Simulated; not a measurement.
Write the native input for the program that does the following.

```
Task                : density of states
Functional          : PBE
Potentials or basis : all-electron LAPW, scalar-relativistic
Cutoff              : 513 eV (chosen from the basis error)
Basis error allowed : 0.002 eV/atom
k mesh              : 5 × 5 × 5
Occupations         : fermi-dirac, width 0.05 eV
Spin                : no spin polarisation
```

SiO2:

```
CELL_PARAMETERS angstrom
3.97557 2.29530 2.61654
-3.97557 2.29530 2.61654
0.00000 -4.59060 2.61654
ATOMIC_POSITIONS crystal
Si 0.28433 0.50000 0.71567
Si 0.50000 0.71567 0.28433
Si 0.71567 0.28433 0.50000
O 0.33352 0.66648 0.00000
O 0.66648 0.00000 0.33352
O 0.00000 0.33352 0.66648
O 0.69051 0.50000 0.30949
O 0.50000 0.30949 0.69051
O 0.30949 0.69051 0.50000
```

The cell comes from a database or a generator and needn't be the stable form of this composition.

These files were run (other wordings do the same):

input.yaml

```yaml
crystal:
  lattice:
    - [3.9755720963, 2.29529762, 2.6165425814]
    - [-3.9755720963, 2.29529762, 2.6165425814]
    - [0.0, -4.59059524, 2.6165425814]
  atoms:
    - { symbol: Si, position: [0.28432908, 0.5, 0.71567092] }
    - { symbol: Si, position: [0.5, 0.71567092, 0.28432908] }
    - { symbol: Si, position: [0.71567092, 0.28432908, 0.5] }
    - { symbol: O, position: [0.333518335, 0.666481665, 0.0] }
    - { symbol: O, position: [0.666481665, 0.0, 0.333518335] }
    - { symbol: O, position: [0.0, 0.333518335, 0.666481665] }
    - { symbol: O, position: [0.69051177, 0.5, 0.30948823] }
    - { symbol: O, position: [0.5, 0.30948823, 0.69051177] }
    - { symbol: O, position: [0.30948823, 0.69051177, 0.5] }
kpoints:
  mp_grid: { grid: [5, 5, 5] }
scf:
  occupations: { method: fermi_dirac, width: 0.05 }
hamiltonian:
  xc: pbe
  pseudopotentials: { kind: all_electron, lapw: { basis_error: 0.002 } }
output:
  forces: true
  stress: true
  eigenvalues: true
  dos: { projected: false, de: 0.2, e_range: [-10, 8] }
```

Potentials or basis: all-electron LAPW, scalar-relativistic.

Launch:

```sh
$ dft run input.yaml --threads 8 --pin off --max-ram 24576MiB --backend cpu --events-out ev --progress --plain --runs-dir out
```

Results of the run:

The pressure is 4.1 GPa and the largest force is 0.419 eV/Å. The band gap on the k mesh is 5.71 eV, indirect (least direct gap 5.73 eV).

Caveat: an odd mesh through Γ misses points on the zone boundary, where band edges often lie.

Run time: 66 s on 8 threads of AMD EPYC (Zen 3) (shared host), peak memory 1.3 GiB.
